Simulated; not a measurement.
# LuPt₃: pressure against volume, fitted

```yaml
crystal:
  lattice:
    - [4.02700, 0.00000, 0.00000]
    - [0.00000, 4.02700, 0.00000]
    - [0.00000, 0.00000, 4.02700]
  atoms:
    - { symbol: Lu, position: [0.00000, 0.00000, 0.00000] }
    - { symbol: Pt, position: [0.00000, 0.50000, 0.50000] }
    - { symbol: Pt, position: [0.50000, 0.00000, 0.50000] }
    - { symbol: Pt, position: [0.50000, 0.50000, 0.00000] }
```

Atom numbers follow the list: Lu1, Pt2, Pt3, Pt4.

The cell comes from COD entry 1523563, which wasn't checked; take it as a given geometry.

Spin polarisation is left out, and whether a magnetic state lies lower isn't shown here.

No spin–orbit coupling, which matters for the heavy atoms here.

Level of theory: DFT, LDA, all-electron LAPW, scalar-relativistic.

Settings: a Γ-centred 8×8×8 k mesh, Fermi–Dirac smearing of 0.03 eV, basis error target 1 meV/atom, no spin polarisation.

The cell is scaled evenly. Fractional coordinates are held (clamped ions).

| V (Å³/atom) | P (GPa) |
| --- | --- |
| 15.673 | 3.58 |
| 16.000 | -1.21 |
| 16.163 | -3.39 |
| 16.326 | -5.43 |
| 16.489 | -7.34 |
| 16.653 | -9.15 |
| 16.979 | -12.43 |
| 17.306 | -15.34 |

Problem. Fit a third-order Birch–Murnaghan curve to the pressures.

Solution. P = (3B0/2)(y^(7/2) − y^(5/2))[1 + (3/4)(B0′ − 4)(y − 1)] with y = (V0/V)^(2/3) fits within 0.01 GPa for V0 = 15.913 Å³/atom, B0 = 226.1 GPa and B0′ = 5.08.

Problem. Predict the pressure at the withheld volume, 15.347 Å³/atom.

Solution. There y = 1.0245, so the fit gives 8.99 GPa; the run gave 9.02 GPa.

Time and hardware: 9 timed runs behind this (inputs of 4 atoms) took 2.2 to 4.1 min of wall time each (median 2.7 min), on one thread of Arm Neoverse V1 or Arm Neoverse V2. Launch command: `dft run input.yaml --threads 1 --pin off --max-ram 4096MiB --backend cpu --events-out ev --progress --plain --runs-dir out`. The hosts were shared, and the program was a development build.
